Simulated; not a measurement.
# GeS2 (P4_2/nmc)

The calculation used DFT PBEsol+D3(BJ), scalar-relativistic, plane waves, PAW.

Plane waves to 420 eV, a k mesh through Γ of 8×8×4 on the computed 6-atom cell and Gaussian smearing (0.02 eV); no spin polarisation.

The structure is relaxed at this level of theory with its symmetry kept. This form isn't the usual stable structure of the compound.

Space group P4_2/nmc:1 (No. 137). a = 3.450 Å, b = 3.450 Å, c = 10.332 Å, α = 90.00°, β = 90.00°, γ = 90.00°
```csv
atom,site,symmetry,x,y,z
Ge,2b,-4m2,0.0000,0.0000,0.5000
S,4d,2mm.,0.0000,0.5000,0.8625
```

Question: Kohn–Sham band gap?

Answer: 1.05 eV, indirect from (0.000, 0.344, 0.000) to Γ.

Question: Löwdin character of the top 1 eV of the valence band?

Answer: S 3p 97 %.

Question: Löwdin character of the lowest 1 eV of the conduction band?

Answer: S 3p 45 %, Ge 4s 28 %, Ge 4p 12 %, unprojected 8 %.

Question: Electron masses at the edge by Cartesian direction of the standard setting (m_e; degenerate bands sorted by energy; no spin-orbit coupling)?

Answer: x: 0.18; y: 0.18; z: 0.27.

Question: Hole masses at the edge by Cartesian direction of the standard setting (m_e; degenerate bands sorted by energy; no spin-orbit coupling)?

Answer: x: 0.46; y: 3.4; z: 9.3.

Question: Electronic dielectric constant xx, yy, zz of the standard setting (independent particles)?

Answer: 8.2, 8.2, 8.8.

Question: Bader charges (e)?

Answer: Ge (2 in the cell) 1.27, S (4 in the cell) -0.63.

Cost: 12 runs of about 12 core-minutes in all, on Arm Neoverse V1 (shared hosts).